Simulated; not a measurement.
**CuRhO₂: one input, then a changed one**

The cell is the one relaxed in the Materials Project (mp-14116), not relaxed further here; entries there can be hypothetical.

First run: DFT, r2SCAN, all-electron PAW with datasets made for the crystal, scalar-relativistic.

Command: `dft run input.yaml --threads 1 --pin off --max-ram 4096MiB --backend cpu --events-out ev --progress --plain --runs-dir out` The run took 2.9 min on 1 thread of Arm Neoverse V1, on a shared host.

```yaml
crystal:
  lattice:
    - [1.5429545228, 0.8908252091, 5.6884466196]
    - [-1.5429545228, 0.8908252091, 5.6884466196]
    - [0.0, -1.7816504182, 5.6884466196]
  atoms:
    - { symbol: Cu, position: [0.0, 0.0, 0.0] }
    - { symbol: Rh, position: [0.5, 0.5, 0.5] }
    - { symbol: O, position: [0.892841, 0.892841, 0.892841] }
    - { symbol: O, position: [0.107159, 0.107159, 0.107159] }
kpoints:
  mp_grid: { grid: [10, 10, 10] }
  band_path:
    path:
      - [0.0, 0.0, 0.0]
      - [0.5, 0.5, 0.5]
      - [0.8169837623, 0.1830162377, 0.5]
      - [0.5, -0.1830162377, 0.1830162377]
      - [0.5, 0.0, 0.0]
      - [0.0, 0.0, 0.0]
      - [0.3415081189, -0.3415081189, 0.0]
      - [0.6584918811, 0.0, 0.3415081189]
      - [0.5, 0.0, 0.5]
    npoints: 8
scf:
  occupations: { method: fermi_dirac, width: 0.03 }
hamiltonian:
  xc: r2scan
  pseudopotentials: { kind: all_electron, datasets: crystal }
output:
  forces: true
  stress: true
  eigenvalues: true
  efg: { contact_densities: true }
```

Result: converged; pressure -0.70 GPa; largest force 0.034 eV/Å; gap on the k mesh 1.03 eV; 11 SCF iterations.

The input is then changed:

```diff
@@ -10,5 +10,5 @@
     - { symbol: O, position: [0.107159, 0.107159, 0.107159] }
 kpoints:
-  mp_grid: { grid: [10, 10, 10] }
+  mp_grid: { grid: [8, 8, 8] }
   band_path:
     path:
@@ -25,4 +25,5 @@
 scf:
   occupations: { method: fermi_dirac, width: 0.03 }
+  n_extra_bands: 16
 hamiltonian:
   xc: r2scan
```

(1) Predict the outcome of the changed run.

Results:

(1) It converged; energy at zero smearing 0.0 meV/atom from the first run; pressure -0.70 GPa; largest force 0.034 eV/Å; gap on the k mesh 1.14 eV; 12 SCF iterations.
